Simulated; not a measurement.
# Levels of theory for SnS (Fm-3m)

All numbers come from an electronic-structure code. No magnetic order and no zero-point or thermal motion.

The cell is a 2-atom cell of SnS started from a crystallographic database; cell and atoms were relaxed with r2SCAN+rVV10. The symmetry is Fm-3m (No. 225, cubic); conventional cell a = 5.777 Å, 24.10 Å³ an atom. Around Sn lie 6 S at 2.89 Å; around S lie 6 Sn at 2.89 Å.

```xyz
2
Lattice="0.0000 2.8884 2.8884 2.8884 0.0000 2.8884 2.8884 2.8884 0.0000" Properties=species:S:1:pos:R:3 pbc="T T T"
Sn    2.8884    2.8884    2.8884
S     0.0000    0.0000    0.0000
```

Gaps on the r2SCAN+rVV10 cell, each the least over its mesh and the special points:
```
       level  k mesh  gap (eV)      kind                                              edges  least direct gap (eV)        rough cost
         LDA   8×8×8      0.03  indirect  (-0.061, -0.053, 0.478) → (-0.062, -0.051, 0.477)                   0.03  1.4 core-seconds
     PBE+SOC   8×8×8      0.17  indirect  (-0.061, -0.053, 0.478) → (-0.062, -0.051, 0.477)                   0.17    8 core-seconds
      r2SCAN   8×8×8      0.08  indirect               L–W (0.10) → (-0.062, -0.051, 0.477)                   0.12    4 core-seconds
       HSE06   6×6×6      0.04    direct                                         L–W (0.10)                   0.04  120 core-seconds
   HSE06+SOC   4×4×4      0.18  indirect               L–W (0.10) → (-0.062, -0.051, 0.477)                   0.20    3 core-minutes
        PBE0   6×6×6      0.12  indirect               L–W (0.10) → (-0.062, -0.051, 0.477)                   0.15  120 core-seconds
     r2SCAN0   6×6×6      0.05    direct                                         L–W (0.10)                   0.05  2.3 core-minutes
Hartree-Fock   6×6×6      3.47    direct                                                  L                   3.47  2.1 core-minutes
```
PBE+SOC, HSE06+SOC: smearing of 0.02 eV; the others have fixed occupations.
Wave cutoffs: 420 eV, 500 eV (r2SCAN, r2SCAN0).
Points off the special ones are mesh points or PBE's searched band edges, reused at the other levels. PBE's own run along the path (0.23 eV) came before the search for the edges and missed one, so it isn't listed. Gaps under 0.1 eV (LDA, r2SCAN, HSE06, r2SCAN0) can't be told from a closed one: the bands may be in normal order or already inverted, which a gap's size doesn't show.
Costs come from shared machines and give only the order.

With HSE06 the gap is 0.04 eV and direct, at L–W (0.10 of the way from L). (So small a gap could close between the points sampled.)

Direct and least gap lie within 0.04 eV at some levels, so the kind of gap isn't settled.

Only the levels marked +SOC include spin-orbit coupling.

Coordinates of k points refer to the reciprocal vectors of the primitive cell of the runs.

The meshes of the hybrids are coarse, so their gaps aren't converged to the digits shown.
